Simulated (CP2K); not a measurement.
# CaCd (Pm-3m) in CP2K: a series of runs, part 2 of 2

CP2K 2026.2. Earlier steps stand in the parts before.

### 3 Phonons, GFN1-xTB-tblite (volume scaled by 0.92)

Input file cacd_phonons.inp:

```
&GLOBAL
  PROJECT cacd_phonons
  RUN_TYPE VIBRATIONAL_ANALYSIS
  PRINT_LEVEL LOW
&END GLOBAL
&FORCE_EVAL
  METHOD QS
  &DFT
    &QS
      METHOD XTB
      EPS_DEFAULT 1.0E-9
      EXTRAPOLATION USE_PREV_P
      &XTB
        GFN_TYPE TBLITE
        &TBLITE
          METHOD GFN1
        &END TBLITE
      &END XTB
    &END QS
    &KPOINTS
      SCHEME MONKHORST-PACK 6 6 6
      GAMMA_CENTERED T
    &END KPOINTS
    &SCF
      SCF_GUESS ATOMIC
      EPS_SCF 1.0E-7
      MAX_SCF 100
      ADDED_MOS 6
      CHOLESKY OFF
      EPS_EIGVAL 1.0E-7
      &DIAGONALIZATION ON
        ALGORITHM STANDARD
      &END DIAGONALIZATION
      &MIXING ON
        METHOD BROYDEN_MIXING
        ALPHA 0.4
        BETA 1.5
        NBUFFER 8
      &END MIXING
      &SMEAR ON
        METHOD FERMI_DIRAC
        ELECTRONIC_TEMPERATURE 1160.45
      &END SMEAR
    &END SCF
    &PRINT
      &KPOINTS ON
      &END KPOINTS
      &MULLIKEN ON
        &EACH
          QS_SCF 0
          GEO_OPT 0
          CELL_OPT 0
          MD 0
        &END EACH
        ADD_LAST NUMERIC
      &END MULLIKEN
      &MO ON
        ENERGIES T
        OCCUPATION_NUMBERS T
        &EACH
          QS_SCF 0
          GEO_OPT 0
          CELL_OPT 0
          MD 0
        &END EACH
        ADD_LAST NUMERIC
      &END MO
      &LOWDIN ON
        &EACH
          QS_SCF 0
          GEO_OPT 0
          CELL_OPT 0
          MD 0
        &END EACH
        ADD_LAST NUMERIC
      &END LOWDIN
    &END PRINT
  &END DFT
  &SUBSYS
    &CELL
      A 3.7048440137 0.0000000000 0.0000000000
      B 0.0000000000 3.7048440137 0.0000000000
      C 0.0000000000 0.0000000000 3.7048440137
      PERIODIC XYZ
    &END CELL
    &COORD
      SCALED
      Cd  0.5000000000 0.5000000000 0.5000000000
      Ca  0.0000000000 0.0000000000 0.0000000000
    &END COORD
    &KIND Cd
    &END KIND
    &KIND Ca
    &END KIND
    &PRINT
      &ATOMIC_COORDINATES ON
      &END ATOMIC_COORDINATES
      &CELL ON
      &END CELL
    &END PRINT
  &END SUBSYS
  &PRINT
    &FORCES ON
    &END FORCES
  &END PRINT
&END FORCE_EVAL
&VIBRATIONAL_ANALYSIS
  DX [angstrom] 0.005
  FULLY_PERIODIC T
  NPROC_REP 1
&END VIBRATIONAL_ANALYSIS
```

Potentials or basis: tight-binding parameters.

On the command line:

```sh
OMP_NUM_THREADS=1 cp2k.psmp -i cacd_phonons.inp -o cacd_phonons.out
```

cacd_phonons.out:

```text

 CP2K| version string:                                       CP2K version 2026.2
 CP2K| Input file name                                          cacd_phonons.inp

 GLOBAL| Force Environment number                                              1
 GLOBAL| Basis set file name                                           BASIS_SET
 GLOBAL| Potential file name                                           POTENTIAL
 GLOBAL| MM Potential file name                                     MM_POTENTIAL
 GLOBAL| Coordinate file name                                      __STD_INPUT__
 GLOBAL| Method name                                                        CP2K
 GLOBAL| Project name                                               cacd_phonons
 GLOBAL| Run type                                           VIBRATIONAL_ANALYSIS
 GLOBAL| FFT library                                                       FFTW3
 GLOBAL| Diagonalization library                                       ScaLAPACK
 GLOBAL| Cholesky decomposition library                                ScaLAPACK
 GLOBAL| DGEMM library                                                      BLAS
 GLOBAL| Direct generalized diagonalization requested                          F
 GLOBAL| Matrix multiplication library                                 ScaLAPACK
 GLOBAL| Global print level                                                  LOW
 GLOBAL| Total number of message passing processes                             1
 GLOBAL| Number of threads for this process                                    1
 GLOBAL| CPU model name                                 Intel(R) Xeon(R) 6975P-C

 CELL| Volume [angstrom^3]:                                            50.852204
 CELL| Vector a [angstrom]:       3.705     0.000     0.000   |a| =     3.704844
 CELL| Vector b [angstrom]:       0.000     3.705     0.000   |b| =     3.704844
 CELL| Vector c [angstrom]:       0.000     0.000     3.705   |c| =     3.704844
 CELL| Angle (b,c), alpha [degree]:                                    90.000000
 CELL| Angle (a,c), beta  [degree]:                                    90.000000
 CELL| Angle (a,b), gamma [degree]:                                    90.000000
 CELL| Numerically orthorhombic:                                             YES
[... 68 lines left out ...]
                        Smear method:                                FERMI_DIRAC
                        Electronic temperature [K]:                       1160.5
                        Electronic temperature [a.u.]:                  3.67E-03
                        Accuracy threshold:                             1.00E-10
                        --------------------------------------------------------
                        No outer SCF

 *******************************************************************************
                                    Kpoints
 *******************************************************************************
 BRILLOUIN| K-point scheme                                        Monkhorst-Pack
 BRILLOUIN| K-Point grid                                             6    6    6
 BRILLOUIN| Gamma-centered k-point mesh                                     ON
 BRILLOUIN| K-point symmetry accuracy                               0.100000E-05
 BRILLOUIN| K-Point point group symmetrization                               OFF
 BRILLOUIN| Wavefunction type                                            COMPLEX
 BRILLOUIN| List of Kpoints [2 Pi/Bohr]                                      112
 BRILLOUIN| Number           Weight            X              Y              Z
 BRILLOUIN|     1           0.00926       -0.33333       -0.33333       -0.33333
 BRILLOUIN|     2           0.00926       -0.33333       -0.33333       -0.16667
 BRILLOUIN|     3           0.00926       -0.33333       -0.33333        0.00000
 BRILLOUIN|     4           0.00926       -0.33333       -0.33333        0.16667
 BRILLOUIN|     5           0.00926       -0.33333       -0.33333        0.33333
 BRILLOUIN|     6           0.00926       -0.33333       -0.33333        0.50000
[... 32 lines left out ...]
 BRILLOUIN|    39           0.00926       -0.16667       -0.33333        0.00000
 BRILLOUIN|    40           0.00926       -0.16667       -0.33333        0.16667
 [... further k-points ...]
 *******************************************************************************

 *******************************************************************************
 *******************************************************************************
 **  #  #   #    #                  #     #                      ##           **
 **  #  #        ###   # ##   ###  ####         ##   # #    ###   #           **
 **  #  #   #    #  #  ##    #  #   #     #    #  #  ## #  #  #   #           **
 **  #  #  # #    ###   #    #  #   ###         ###                           **
 **  #  #  ## #  #  #   #    #  #  ##     #    ##                             **
 **  ####  #  #  # ##   #     ###    ##   #      ##  N. Replicas:           1 **
 **  #  #  #  #   # #  ###      #  ###    #    ###   N. Procs/Rep:          1 **
 **                                       2008 - 2015                         **
 *******************************************************************************
 *******************************************************************************

 REPLICA| layout of the replica grid, number of groups                         1
 REPLICA| layout of the replica grid, size of each group                       1
 REPLICA| MPI process to grid (group,rank) correspondence:
  (   0 :    0,   0)

 VIB|                        NORMAL MODES - CARTESIAN DISPLACEMENTS
 VIB|
 VIB|                         1                    2                    3
 VIB|Frequency (cm^-1)  1.3785052512E+02    1.3785052512E+02    1.3785052512E+02
 VIB|Red.Masses (a.u.)  4.8235610621E+01    4.8235610621E+01    4.8235610621E+01
 VIB|Frc consts (a.u.)  3.4687745583E-02    3.4687745583E-02    3.4687745583E-02
  ATOM  EL               X     Y     Z       X     Y     Z       X     Y     Z
     1  Cd              0.33  0.04  0.04   -0.04  0.33 -0.05   -0.04  0.04  0.33
     2  Ca             -0.93 -0.12 -0.10    0.11 -0.93  0.14    0.12 -0.12 -0.93
```

displaced_runs:

```text

 CP2K| version string:                                       CP2K version 2026.2
 CP2K| Input file name                                      cacd_phonons-r-0.inp

 GLOBAL| Force Environment number                                              1
 GLOBAL| Basis set file name                                           BASIS_SET
[... 246 lines left out ...]
 FORCES|      2  2.00749053E-04 -2.70061336E-17  2.62215798E-18   2.00749053E-04
 FORCES| Sum     1.35525272E-19  1.64056155E-19 -1.10956104E-19
 FORCES| Total atomic force                                       2.39984955E-19
[... 229 lines left out ...]
  # Atom   Element   Kind        Atomic population                    Net charge
       1     Cd         1                 2.266448                     -0.266448
       2     Ca         2                 1.733552                      0.266448
 # Total charge                           4.000000                     -0.000000

 *** WARNING in qs_scf_post_tb.F:350 :: Lowdin charges not implemented for ***
 *** k-point calculations!
```

Run time: 23 s. Hardware: 1 thread of Intel Xeon 6975P-C (Granite Rapids), shared host; peak memory 0.24 GiB.

### 4 Projected density of states, vdW-DF2 (atoms moved at random, drawn with an rms of 0.02 Å)

Input file cacd_pdos.inp:

```
&GLOBAL
  PROJECT cacd_pdos
  RUN_TYPE ENERGY_FORCE
  PRINT_LEVEL LOW
&END GLOBAL
&FORCE_EVAL
  METHOD QS
  STRESS_TENSOR ANALYTICAL
  &DFT
    BASIS_SET_FILE_NAME BASIS_MOLOPT
    POTENTIAL_FILE_NAME GTH_POTENTIALS
    &MGRID
      CUTOFF 450
      REL_CUTOFF 60
      NGRIDS 5
    &END MGRID
    &QS
      METHOD GPW
      EPS_DEFAULT 1.0E-9
    &END QS
    &KPOINTS
      SCHEME MONKHORST-PACK 5 5 5
      GAMMA_CENTERED T
      SYMMETRY T
      SYMMETRY_BACKEND SPGLIB
    &END KPOINTS
    &SCF
      SCF_GUESS ATOMIC
      EPS_SCF 1.0E-6
      MAX_SCF 100
      ADDED_MOS 10
      CHOLESKY OFF
      EPS_EIGVAL 1.0E-7
      &DIAGONALIZATION ON
        ALGORITHM STANDARD
      &END DIAGONALIZATION
      &MIXING ON
        METHOD BROYDEN_MIXING
        ALPHA 0.4
        BETA 1.5
        NBUFFER 8
      &END MIXING
      &SMEAR ON
        METHOD FERMI_DIRAC
        ELECTRONIC_TEMPERATURE [K] 580.226
      &END SMEAR
    &END SCF
    &XC
      &XC_FUNCTIONAL
        &GGA_X_RPW86
        &END GGA_X_RPW86
        &LDA_C_PW
        &END LDA_C_PW
      &END XC_FUNCTIONAL
      &VDW_POTENTIAL
        POTENTIAL_TYPE NON_LOCAL
        &NON_LOCAL
          TYPE LMKLL
          KERNEL_FILE_NAME vdW_kernel_table.dat
          CUTOFF 300
        &END NON_LOCAL
      &END VDW_POTENTIAL
    &END XC
    &PRINT
      &KPOINTS ON
      &END KPOINTS
      &MULLIKEN ON
        &EACH
          QS_SCF 0
          GEO_OPT 0
          CELL_OPT 0
          MD 0
        &END EACH
        ADD_LAST NUMERIC
      &END MULLIKEN
      &MO ON
        ENERGIES T
        OCCUPATION_NUMBERS T
        &EACH
          QS_SCF 0
          GEO_OPT 0
          CELL_OPT 0
          MD 0
        &END EACH
        ADD_LAST NUMERIC
      &END MO
      &DOS ON
        &PDOS
          COMPONENTS T
        &END PDOS
        &CURVE
          ENERGY_UNIT EV
          ENERGY_ZERO ABSOLUTE
          &BROADEN
            TYPE GAUSSIAN
            WIDTH [eV] 0.15
          &END BROADEN
        &END CURVE
        DELTA_E 0.001837
      &END DOS
    &END PRINT
  &END DFT
  &SUBSYS
    &CELL
      A 3.8092603100 0.0000000000 0.0000000000
      B 0.0000000000 3.8092603100 0.0000000000
      C 0.0000000000 0.0000000000 3.8092603100
      PERIODIC XYZ
    &END CELL
    &COORD
      Cd  1.9095593378 1.8991029183 1.9105764103
      Ca  0.0126543627 -0.0034016695 0.0119496496
    &END COORD
    &KIND Cd
      BASIS_SET DZVP-MOLOPT-SR-GTH-q12
      POTENTIAL GTH-PBE-q12
    &END KIND
    &KIND Ca
      BASIS_SET DZVP-MOLOPT-SR-GTH-q10
      POTENTIAL GTH-PBE-q10
    &END KIND
    &PRINT
      &ATOMIC_COORDINATES ON
      &END ATOMIC_COORDINATES
      &CELL ON
      &END CELL
      &SYMMETRY ON
      &END SYMMETRY
    &END PRINT
  &END SUBSYS
  &PRINT
    &FORCES ON
    &END FORCES
    &STRESS_TENSOR ON
    &END STRESS_TENSOR
  &END PRINT
&END FORCE_EVAL
```

Potentials or basis: GTH_POTENTIALS Cd GTH-PBE-q12, Ca GTH-PBE-q10; DZVP-MOLOPT-SR-GTH basis.

On the command line:

```sh
OMP_NUM_THREADS=1 cp2k.psmp -i cacd_pdos.inp -o cacd_pdos.out
```

It took 14 s on 1 thread of Intel Xeon 6975P-C (Granite Rapids), shared host; peak memory 0.38 GiB.

It converged, with:

| Item | Value |
| --- | --- |
| Free energy | -2266.2362 eV |
| Pressure | 3.4 GPa |
| Largest force | 0.033 eV/Å |
| Band gap on the k mesh | none (metal or under the smearing width) |
| Mulliken charges | Cd -0.06; Ca +0.06 e |

Forces in eV/Å, atoms in the order of the input:
```
Cd   0.021  0.003  0.017
Ca  -0.025 -0.003 -0.021
```

Levels at points of the mesh, in eV from the Fermi level:
```csv
k point,band 7,band 8,band 9,band 10,band 11,band 12,band 13,band 14,band 15,band 16
"(0.00, 0.00, 0.00)",-8.51,-8.51,-8.51,-5.97,1.55,1.55,4.05,4.05,4.05,4.66
```

States per cell in windows of 0.5 eV (zero at the Fermi level; states under -8 eV left out):
| from (eV) | total |
| --- | --- |
| -8.0 | 0.00 |
| -7.5 | 0.00 |
| -7.0 | 0.00 |
| -6.5 | 0.00 |
| -6.0 | 0.05 |
| -5.5 | 0.20 |
| -5.0 | 0.17 |
| -4.5 | 0.10 |
| -4.0 | 0.67 |
| -3.5 | 0.23 |
| -3.0 | 0.44 |
| -2.5 | 0.00 |
| -2.0 | 0.22 |
| -1.5 | 0.39 |
| -1.0 | 0.38 |
| -0.5 | 1.10 |
| 0.0 | 0.31 |
| 0.5 | 0.52 |
| 1.0 | 0.93 |
| 1.5 | 0.71 |
| 2.0 | 1.61 |
| 2.5 | 0.97 |
| 3.0 | 1.62 |
| 3.5 | 1.39 |
| 4.0 | 0.23 |
| 4.5 | 1.92 |
| 5.0 | 0.44 |
| 5.5 | 1.10 |
| 6.0 | 0.96 |
| 6.5 | 0.36 |
| 7.0 | 0.55 |
| 7.5 | 0.63 |

Caveat: Mulliken charges move with the basis; the potentials were made for another functional, which shifts forces and pressure; the basis of atomic orbitals isn't converged, which shifts pressures, moduli and gaps.

### 5 Summary

| task | level | potentials or basis | cell | k mesh | smearing | SCF solver | quickstep method | EPS_DEFAULT | EPS_SCF | MAX_SCF | gap on the mesh (eV) | pressure (GPa) |
| --- | --- | --- | --- | --- | --- | --- | --- | --- | --- | --- | --- | --- |
| band structure | BEEF-vdW | GTH_POTENTIALS Cd GTH-PBE-q12, Ca GTH-PBE-q10; DZVP-MOLOPT-SR-GTH basis | conventional cell | 7 × 7 × 7 | fermi-dirac 0.05 eV | diagonalisation with k points | GPW | 1.0E-9 | 1.0E-6 | 100 | none | 2.7 |
| phonons | GFN1-xTB-tblite | tight-binding parameters | volume scaled by 0.92 | 6 × 6 × 6 | fermi-dirac 0.1 eV | - | - | - | - | - | - | - |
| projected density of states | vdW-DF2 | GTH_POTENTIALS Cd GTH-PBE-q12, Ca GTH-PBE-q10; DZVP-MOLOPT-SR-GTH basis | atoms moved at random, drawn with an rms of 0.02 Å | 5 × 5 × 5 | fermi-dirac 0.05 eV | diagonalisation with k points | GPW | 1.0E-9 | 1.0E-6 | 100 | none | 3.4 |

Alike in all rows: no spin polarisation.

Caveats: the potentials were made for another functional, which shifts forces and pressure (some runs); the basis of atomic orbitals isn't converged, which shifts pressures, moduli and gaps (some runs).

Total energies depend on the potentials used, so only differences within one code and one set of settings carry meaning.
